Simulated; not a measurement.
TiSe under changes of volume

One of the cells (17.058 Å³/atom); the others are scaled copies at fixed shape and fractional positions:

```xyz
4
Lattice="3.5590 0.0000 0.0000 -1.7795 3.0822 0.0000 0.0000 0.0000 6.2200" Properties=species:S:1:pos:R:3 pbc="T T T"
Se    1.7795    1.0274    4.6650
Se    0.0000    2.0548    1.5550
Ti    0.0000    0.0000    3.1100
Ti    0.0000    0.0000    0.0000
```

- Program: an electronic-structure code
- Functional: LDA
- Potentials or basis: all-electron LAPW, scalar-relativistic
- Cutoff: 246 eV (chosen from the basis error)
- Basis error allowed: 0.002 eV/atom
- k mesh: 9 × 9 × 5
- Occupations: fermi-dirac, width 0.05 eV
- Spin: no spin polarisation

```tsv
volume (Å³/atom)	energy over the lowest point (meV/atom)	pressure (GPa)
16.034	5.58	4.2
16.375	0.00	1.2
16.716	?	?
17.058	6.65	-4.0
17.399	17.60	-6.1
17.740	32.87	-8.1
18.081	52.09	-9.8
```

What does the run at 16.716 Å³/atom give?

Energy over the lowest point 0.59 meV/atom; pressure -1.5 GPa.

Worked out: A Birch-Murnaghan fit of order 3 (a polynomial in V^(-2/3)) to the other rows has its minimum at 16.51 Å³/atom with B0 = V·E''(V) = 133 GPa and B' = 4.5 at fixed shape and positions, which overstates the stiffness. It gives 0.58 meV/atom at 16.716 Å³/atom, against the run's 0.59, and -dE/dV = -1.6 GPa, against -1.5.

Energies are extrapolated to zero smearing.

Run times: 7 timed runs behind this (LDA single point; inputs of 4 atoms) needed 12 to 13 s of wall time each (median 12 s), on 2 threads of Arm Neoverse V2. Launch command: `dft run input.yaml --threads 2 --pin off --max-ram 8192MiB --backend cpu --events-out ev --progress --plain --runs-dir out`. The hosts were shared, so the times are rough. The program was a development build.
